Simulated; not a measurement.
## NbN: pressure and largest V_zz against volume scale

All results are calculated. Periodic Kohn-Sham DFT of a crystal at fixed atoms, scaled to volume_scale times the given cell; pressure positive in compression, energy less spherical unpolarised free atoms, largest_vzz the field gradient of largest size among the nuclei.

The cell before it is scaled or strained (space group P6_3/mmc, No. 194):
```
CELL_PARAMETERS angstrom
2.96700 0.00000 0.00000
-1.48350 2.56950 0.00000
0.00000 0.00000 5.53800
ATOMIC_POSITIONS crystal
Nb 0.33333 0.66667 0.25000
Nb 0.66667 0.33333 0.75000
N 0.00000 0.00000 0.00000
N 0.00000 0.00000 0.50000
```

Settings of every row: method frozen-core PAW; functional PBE; relativity scalar; k mesh 14x14x7; filling fermi-dirac; smearing width 0.05 eV; wave cutoff 420 eV; paw set soft_2.

Atom start moment: 0 on all atoms.

Limits: field gradient without spin-orbit coupling on heavy atoms; no gap: field gradients move with the k mesh.

| row | volume scale | V (Å³/atom) | pressure (GPa) | largest V_zz (1e21 V/m^2) |
| --- | --- | --- | --- | --- |
| 1 | 0.94 | 9.922 | 29.307 | 3.508 |
| 2 | 0.96 | 10.133 | 20.483 | 3.627 |
| 3 | 0.98 | 10.344 | 12.543 | 3.733 |
| 4 | 0.99 | 10.449 | 8.877 | 3.781 |
| 5 | 1.01 | 10.661 | 2.1 | 3.869 |
| 6 | 1.02 | 10.766 | -1.03 | 3.909 |
| 7 | 1.04 | 10.977 | -6.815 | 3.981 |
| 8 | 1.06 | 11.188 | ? | ? |

Question: what pressure and largest V_zz should row 8 give?

Worked fit of pressure. Take u = (V_r/V)^(2/3) − 1 with V_r = 10.449 Å³ an atom, which is twice the finite (Eulerian) strain; such expansions in the strain, on which the Birch-Murnaghan equation of state is built, carry the rest volume and the bulk modulus. The shown rows have u = 0.0351, 0.02068, 0.00676, 0, -0.0133, -0.01973, -0.03233. Least squares give pressure = 8.8916 + 531.436 × u + 1423.85 × u² GPa; a straight line predicts inner rows, each left out in turn, worse (root mean square 0.54 against 0.019 GPa). The rows lie off it by 0.008, -0.008, -0.006, -0.015, 0.025, 0.009, -0.014 (root mean square 0.014 GPa). The pressure vanishes at u = -0.0176, or V = 10.73 Å³ an atom, and there the bulk modulus at fixed shape and fractions is B = −V dP/dV = (2/3)(1 + u) dP/du = 315 GPa. Letting shape and atoms relax would as a rule lower it, by much in layered, chain or molecular crystals. The withheld row has u = -0.04453, so the fit gives 8.8916 + 531.436 × (-0.04453) + 1423.85 × (-0.04453)² = -11.950 GPa.

The calculation gave -12.019 GPa. The fit lies 0.069 GPa (0.17 % of the column's range) above it; its largest miss of a shown row is 0.025 GPa. This row lies beyond the range of the fit.

Worked fit of largest V_zz. Take t = volume scale − 0.99. The shown rows have t = -0.05, -0.03, -0.01, 0, 0.02, 0.03, 0.05. Least squares give largest V_zz = 3.7811 + 4.719 × t − 14.65 × t² 1e21 V/m^2; a straight line predicts inner rows, each left out in turn, worse (root mean square 0.012 against 0.00073 1e21 V/m^2). The rows lie off it by -0.001, 0.001, 0.001, 0.000, -0.001, 0.000, 0.001. The withheld row has t = 0.07, so the fit gives 3.7811 + 4.719 × (0.07) − 14.65 × (0.07)² = 4.040 1e21 V/m^2.

The calculation gave 4.045 1e21 V/m^2. The fit lies 0.005 1e21 V/m^2 (0.93 % of the column's range) below it; its largest miss of a shown row is 0.001 1e21 V/m^2. This row lies beyond the range of the fit.

Time and hardware: 8 timed runs behind this (inputs of 4 atoms) needed 2.8 to 6.7 s of wall time each (median 4.2 s), on one thread of Intel Xeon 6975P-C (Granite Rapids) or Intel Xeon Platinum 8375C (Ice Lake). Launch command: `dft run input.yaml --threads 1 --pin off --max-ram 4096MiB --backend cpu --events-out ev --progress --plain --runs-dir out`. The hosts were shared, so the times are rough. The program was a development build.
